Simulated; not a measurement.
## SiO₂ (P4_32_12), symmetry broken, then relaxed

Theory: DFT LDA, scalar-relativistic, plane waves, PAW. Cutoff 420 eV, Γ-centred 4×4×4 k-points, Gaussian smearing of 0.05 eV. No spin polarisation. Energies are free energies at this smearing, counted from the undisturbed cell; pressure is positive in compression.

Zero of the scan (relaxed at this level; this form isn't the usual structure):

```yaml
crystal:
  lattice:
    - [4.94053, 0.00000, 0.00000]
    - [0.00000, 4.94053, 0.00000]
    - [0.00000, 0.00000, 6.85960]
  atoms:
    - { symbol: Si, position: [0.80486, 0.80486, 0.50000] }
    - { symbol: Si, position: [0.69514, 0.30486, 0.25000] }
    - { symbol: Si, position: [0.19514, 0.19514, 0.00000] }
    - { symbol: Si, position: [0.30486, 0.69514, 0.75000] }
    - { symbol: O, position: [0.26289, 0.38577, 0.81620] }
    - { symbol: O, position: [0.11423, 0.76289, 0.56620] }
    - { symbol: O, position: [0.73711, 0.61423, 0.31620] }
    - { symbol: O, position: [0.88577, 0.23711, 0.06620] }
    - { symbol: O, position: [0.76289, 0.11423, 0.43380] }
    - { symbol: O, position: [0.61423, 0.73711, 0.68380] }
    - { symbol: O, position: [0.23711, 0.88577, 0.93380] }
    - { symbol: O, position: [0.38577, 0.26289, 0.18380] }
```

The atoms are displaced (Å, in the unstrained cell):

```csv
atom,ux,uy,uz
Si1,0.062,-0.034,-0.007
Si2,-0.009,-0.119,0.045
Si3,-0.029,0.027,0.049
Si4,0.041,0.050,0.075
O5,-0.053,0.049,0.022
O6,0.091,0.037,0.129
O7,-0.042,-0.006,-0.054
O8,0.003,-0.047,-0.025
O9,-0.043,0.079,-0.034
O10,0.022,0.011,-0.097
O11,-0.072,-0.008,-0.077
O12,0.028,-0.038,-0.027
```

The cell is strained by (0.0161, 0.0585, 0.0660, 0.0888, 0.0168, -0.1075) (xx, yy, zz, yz, xz, xy; engineering shear). Cell and atoms are then relaxed.

Problem. Does the relaxation return to the undisturbed structure?

Solution. Yes (up to a choice of domain or origin): same space group and volume, and an energy 0.0 meV/atom from it. The disturbance itself cost 297.4 meV/atom. The final space group reads P4_32_12 (tolerance 0.05 Å) and the volume changes by 0.70 %.

Final structure:

```
Si O
1.0
     4.94962   -0.00052    0.00003
    -0.00052    4.94998    0.00012
    -0.00008   -0.00023    6.88184
Si O
4 8
Cartesian
  3.9775 3.9773 3.4410
  3.4464 1.5023 1.7206
  0.9715 0.9718 6.8818
  1.5026 3.4469 5.1615
  1.2976 1.9213 5.6251
  0.5537 3.7744 3.9046
  3.6514 3.0280 2.1841
  4.3953 1.1748 0.4637
  3.7728 0.5530 2.9774
  3.0285 3.6500 4.6978
  1.1763 4.3962 6.4184
  1.9205 1.2992 1.2569
```

The relaxation, step by step (energy from the first step; small jumps at an unchanged geometry come where the plane waves are selected anew for the new cell):

```csv
step,ΔE (meV/atom),largest force component (eV/Å),pressure (GPa)
1,0.0,6.113,-13.32
2,-186.3,4.064,-8.47
3,-296.4,0.775,-0.93
4,-300.0,0.038,0.05
5,-299.8,0.009,0.09
6,-299.2,0.005,0.01
7,-298.9,0.009,0.03
8,-296.9,0.009,-0.30
9,-298.4,0.005,0.01
10,-298.8,0.017,0.00
11,-298.7,0.001,0.00
12,-297.4,0.001,-0.11
13,-297.8,0.003,0.01
14,-297.5,0.003,-0.01
```

Frames along the relaxation (Å, eV/Å):

```xyz
12
Lattice="5.020 -0.265 0.041 -0.265 5.230 0.219 0.058 0.305 7.312" Properties=species:S:1:pos:R:3:forces:R:3 pbc="T T T" step=1
Si    3.920    4.108    3.858    1.051   -0.192   -1.899
Si    3.421    1.362    1.967   -0.081    5.497   -5.582
Si    0.898    1.001    0.104    1.435   -2.024   -1.883
Si    1.429    3.837    5.732   -0.667    0.538    0.172
O     1.208    2.252    6.089    0.399    0.258    1.306
O     0.496    4.172    4.452   -3.159    0.627   -2.149
O     3.513    3.107    2.419    1.140   -0.237    2.155
O     4.393    0.974    0.545   -1.404    0.401    2.705
O     3.776    0.612    3.196    2.385   -6.113    4.445
O     2.948    3.906    5.085   -1.064   -0.050    1.199
O     0.935    4.846    6.949    0.590    1.929    0.584
O     1.907    1.285    1.387   -0.625   -0.632   -1.052
12
Lattice="4.972 -0.055 0.005 -0.060 4.913 0.011 0.005 0.010 6.934" Properties=species:S:1:pos:R:3:forces:R:3 pbc="T T T" step=3
Si    3.948    3.928    3.483    0.114    0.127   -0.315
Si    3.475    1.463    1.758   -0.074    0.663   -0.775
Si    0.972    0.936    0.021    0.121   -0.323   -0.407
Si    1.454    3.395    5.216   -0.079    0.020   -0.078
O     1.252    1.857    5.648    0.035    0.089    0.178
O     0.497    3.772    3.976   -0.344    0.027   -0.198
O     3.652    3.024    2.168    0.153   -0.181    0.312
O     4.425    1.090    0.500   -0.114    0.089    0.405
O     3.782    0.567    3.036    0.198   -0.698    0.469
O     2.969    3.570    4.701   -0.078    0.039    0.209
O     1.113    4.321    6.489    0.142    0.249    0.154
O     1.958    1.283    1.242   -0.074   -0.102    0.046
12
Lattice="4.955 -0.024 0.004 -0.024 4.968 0.006 0.004 0.007 6.927" Properties=species:S:1:pos:R:3:forces:R:3 pbc="T T T" step=5
Si    3.963    3.967    3.470    0.003    0.002    0.004
Si    3.452    1.481    1.737   -0.001    0.002   -0.002
Si    0.972    0.978    0.002   -0.001   -0.002   -0.002
Si    1.482    3.472    5.201    0.002   -0.001    0.000
O     1.286    1.950    5.679   -0.002    0.009    0.007
O     0.530    3.792    3.944   -0.009    0.000    0.005
O     3.651    3.002    2.221    0.001   -0.008    0.007
O     4.405    1.159    0.482    0.008    0.001    0.007
O     3.777    0.519    2.984   -0.002   -0.008   -0.008
O     3.007    3.661    4.728   -0.006    0.002   -0.008
O     1.158    4.433    6.450    0.001    0.006   -0.005
O     1.929    1.287    1.258    0.006   -0.002   -0.005
12
Lattice="4.977 -0.027 0.005 -0.027 4.993 0.007 0.005 0.009 6.973" Properties=species:S:1:pos:R:3:forces:R:3 pbc="T T T" step=7
Si    3.965    3.970    3.495    0.001   -0.002   -0.003
Si    3.480    1.471    1.749   -0.006    0.009    0.002
Si    0.989    0.998    0.002    0.001   -0.006   -0.001
Si    1.474    3.506    5.237    0.001    0.002    0.006
O     1.285    1.991    5.739    0.000    0.001   -0.004
O     0.504    3.806    3.990   -0.003    0.001   -0.005
O     3.671    2.985    2.258    0.001   -0.001    0.001
O     4.451    1.168    0.505    0.002   -0.001   -0.006
O     3.788    0.489    2.983    0.002   -0.003    0.006
O     2.992    3.686    4.743    0.000   -0.001    0.003
O     1.166    4.487    6.474    0.000    0.001   -0.001
O     1.963    1.286    1.249    0.001    0.001    0.003
12
Lattice="4.977 -0.027 0.005 -0.027 4.993 0.007 0.005 0.009 6.973" Properties=species:S:1:pos:R:3:forces:R:3 pbc="T T T" step=8
Si    3.965    3.970    3.495    0.002   -0.003   -0.004
Si    3.480    1.471    1.749   -0.006    0.009    0.002
Si    0.989    0.998    0.002    0.002   -0.007    0.000
Si    1.474    3.506    5.237    0.000    0.003    0.006
O     1.285    1.991    5.739    0.001    0.001   -0.005
O     0.504    3.806    3.990   -0.004    0.000   -0.005
O     3.671    2.985    2.258    0.000   -0.002    0.001
O     4.451    1.168    0.505    0.002    0.000   -0.007
O     3.788    0.489    2.983    0.001   -0.003    0.007
O     2.992    3.686    4.743    0.000   -0.002    0.003
O     1.166    4.487    6.474    0.000    0.002   -0.001
O     1.963    1.286    1.249    0.001    0.002    0.002
12
Lattice="4.953 -0.005 0.001 -0.005 4.956 0.003 0.002 0.003 6.898" Properties=species:S:1:pos:R:3:forces:R:3 pbc="T T T" step=10
Si    3.976    3.977    3.452   -0.011   -0.001    0.010
Si    3.450    1.499    1.726   -0.001   -0.013    0.017
Si    0.973    0.974    0.001   -0.003    0.007   -0.002
Si    1.499    3.457    5.176    0.001   -0.003    0.006
O     1.296    1.932    5.646    0.000    0.005   -0.006
O     0.547    3.780    3.920    0.002    0.003    0.000
O     3.654    3.023    2.197   -0.004   -0.008   -0.007
O     4.402    1.173    0.472    0.010   -0.006   -0.017
O     3.775    0.545    2.980   -0.003    0.010   -0.007
O     3.023    3.656    4.708   -0.001    0.000    0.002
O     1.175    4.410    6.431   -0.003    0.006   -0.003
O     1.925    1.297    1.257    0.013    0.001    0.006
12
Lattice="4.956 -0.004 0.000 -0.004 4.959 0.001 0.000 0.000 6.901" Properties=species:S:1:pos:R:3:forces:R:3 pbc="T T T" step=12
Si    3.977    3.977    3.451    0.000   -0.001   -0.001
Si    3.454    1.498    1.726    0.000    0.000    0.000
Si    0.976    0.978    0.000    0.001    0.000    0.000
Si    1.498    3.458    5.176   -0.001    0.000    0.001
O     1.296    1.934    5.647    0.000    0.000    0.000
O     0.545    3.780    3.921    0.000    0.000    0.000
O     3.656    3.021    2.198    0.000    0.000    0.000
O     4.408    1.176    0.471    0.000    0.000    0.001
O     3.776    0.542    2.979    0.000   -0.001    0.000
O     3.022    3.657    4.706    0.000    0.000   -0.001
O     1.176    4.413    6.429    0.000    0.000   -0.001
O     1.930    1.298    1.255    0.000    0.000    0.000
12
Lattice="4.950 -0.001 0.000 -0.001 4.950 0.000 0.000 0.000 6.882" Properties=species:S:1:pos:R:3:forces:R:3 pbc="T T T" step=14
Si    3.978    3.977    3.441    0.000    0.001   -0.001
Si    3.446    1.502    1.721   -0.001    0.001    0.001
Si    0.972    0.972    0.000    0.000    0.000    0.000
Si    1.503    3.447    5.161    0.001   -0.001    0.000
O     1.298    1.921    5.625    0.000   -0.002   -0.001
O     0.554    3.774    3.905    0.002    0.001   -0.001
O     3.651    3.028    2.184    0.000    0.002   -0.002
O     4.395    1.175    0.464   -0.001   -0.001   -0.002
O     3.773    0.553    2.977    0.000    0.002    0.000
O     3.028    3.650    4.698    0.001    0.000    0.003
O     1.176    4.396    6.418   -0.001   -0.001    0.001
O     1.920    1.299    1.257   -0.001    0.000    0.002
```

Cost: 3 runs of about 8.5 core-minutes in all, on Arm Neoverse V1 (shared hosts).